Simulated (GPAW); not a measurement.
**LiMg in GPAW: convergence with bands over the usual count**

The system is LiMg.

```
CELL_PARAMETERS angstrom
3.10850 0.00000 0.00000
-1.55425 2.69204 0.00000
0.00000 0.00000 5.02547
ATOMIC_POSITIONS crystal
Mg 0.66667 0.33333 0.50000
Li 0.00000 0.00000 0.00000
```

The cell comes from a database or a generator and needn't be the stable form of this composition.

```yaml
Program: GPAW 26.7.0
Task: convergence study
Functional: LDA
Potentials_or_basis: the program's PAW data sets (release 1.2.1) made for this functional
Cutoff: 800 eV
Basis: pw
k_mesh: 8 × 8 × 4
Occupations: fermi-dirac, width 0.05 eV
Spin: no spin polarisation
```

These are the settings of the first run; the series varies bands over the usual count, with any setting tied to it.

Hardware: 1 thread of Arm Neoverse V2 (shared host).

| bands over the usual count | energy less the tightest run, at zero smearing (meV/atom) | SCF cycles | CPU time (s) | peak memory (GiB) |
| --- | --- | --- | --- | --- |
| 0.72 | 0.00 | 9 | 10 | 0.16 |
| 0.8 | 0.00 | 9 | 11 | 0.16 |
| 0.9 | 0.00 | 9 | 12 | 0.16 |
| 1 | 0.00 | 9 | 13 | 0.16 |
| 1.3 | 0.00 | 9 | 16 | 0.17 |
| 1.7 | 0.00 | 9 | 21 | 0.17 |
| 2.5 | 0.00 | 9 | 30 | 0.18 |

Against the tightest run, the energy stays within 1 meV/atom from 0.72 on. The tightest run that finished is the yardstick and may itself not be fully converged.
